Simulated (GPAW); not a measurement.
Crystal: CuO.

```
Cu O
1.0
     1.99097   -2.15355    0.00000
     1.99097    2.15355    0.00000
     0.00000    0.00000    5.15593
Cu O
2 2
Direct
  0.50000 0.00000 0.00000
  0.00000 0.50000 0.50000
  0.50000 0.50000 0.25000
  0.50000 0.50000 0.75000
```

Measurements of this composition are mostly on another form, of space group No. 15.

Base run:

- Program: GPAW 26.7.0
- Functional: PBE
- Potentials or basis: SG15 ONCV 1.2
- Cutoff: 1100 eV
- Basis: pw
- k mesh: 8 × 8 × 5
- Occupations: fermi-dirac, width 0.05 eV
- Spin: no spin polarisation

Its results: pressure 1.4 GPa.

Question: The run is repeated on the same cell with these changes: potentials or basis from SG15 ONCV 1.2 to GPAW PAW data sets (gpaw-data 1.2.1); cutoff from 1100 eV to 800 eV; valence electrons from 50 to 34. What comes out?

Answer: Pressure 3.4 GPa.

Caveats: the run has no spin polarisation; with this Cu data set, volumes or pressures lay over 1.5 % or 2 GPa off other programs in two to four cells of ten (some runs).

Cost: of two timed runs behind this (PBE band structure; inputs of 4 atoms), the shorter took 3.4 min of wall time and the longer 7.5 min, on one thread of Arm Neoverse V1. The hosts were shared with other jobs.
